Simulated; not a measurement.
LiPd: one input, then a changed one

The geometry is COD entry 1539571, unchecked; take it as a test cell. The listed cell was then made from it by scaling, straining or moving an atom.

First run: DFT, LDA, PAW with the program's default frozen-core files, scalar-relativistic.

Command: `dft run input.yaml --threads 1 --pin off --max-ram 2048MiB --backend cpu --events-out ev --progress --plain --runs-dir out` The run took about 6.5 s on 1 thread of a shared machine.

```yaml
crystal:
  lattice:
    - [3.0161755452, 0.0, 0.0]
    - [0.0, 3.0161755452, 0.0]
    - [0.0, 0.0, 3.0161755452]
  atoms:
    - { symbol: Li, position: [0.0, 0.0, 0.0] }
    - { symbol: Pd, position: [0.5, 0.5, 0.5] }
kpoints:
  mp_grid: { grid: [11, 11, 11] }
scf:
  occupations: { method: fermi_dirac, width: 0.05 }
hamiltonian:
  xc: lda
  pseudopotentials: { kind: paw }
output:
  forces: true
  stress: true
  efg: { contact_densities: true }
relax:
  f_tol: 0.005
  max_steps: 80
  cell: {}
```

Result: converged; relaxed volume 12.112 Å³/atom; 30 SCF iterations in all.

Spin polarisation is left out, and whether a magnetic state lies lower isn't shown here.

The input is then changed:

```diff
@@ -8,7 +8,8 @@
     - { symbol: Pd, position: [0.5, 0.5, 0.5] }
 kpoints:
-  mp_grid: { grid: [11, 11, 11] }
+  mp_grid: { grid: [9, 9, 9] }
 scf:
   occupations: { method: fermi_dirac, width: 0.05 }
+  eigensolver: { kind: davidson }
 hamiltonian:
   xc: lda
@@ -18,7 +19,13 @@
   stress: true
   efg: { contact_densities: true }
+  write_density: true
+  write_potential: true
+  elf: true
+  volumetric_format: npy
 relax:
   f_tol: 0.005
   max_steps: 80
   cell: {}
+basis:
+  precision: f64
```

(1) Predict the outcome of the changed run.

## Answers

(1) It converged; energy at zero smearing +6.1 meV/atom from the first run; relaxed volume 12.141 Å³/atom; 30 SCF iterations in all.
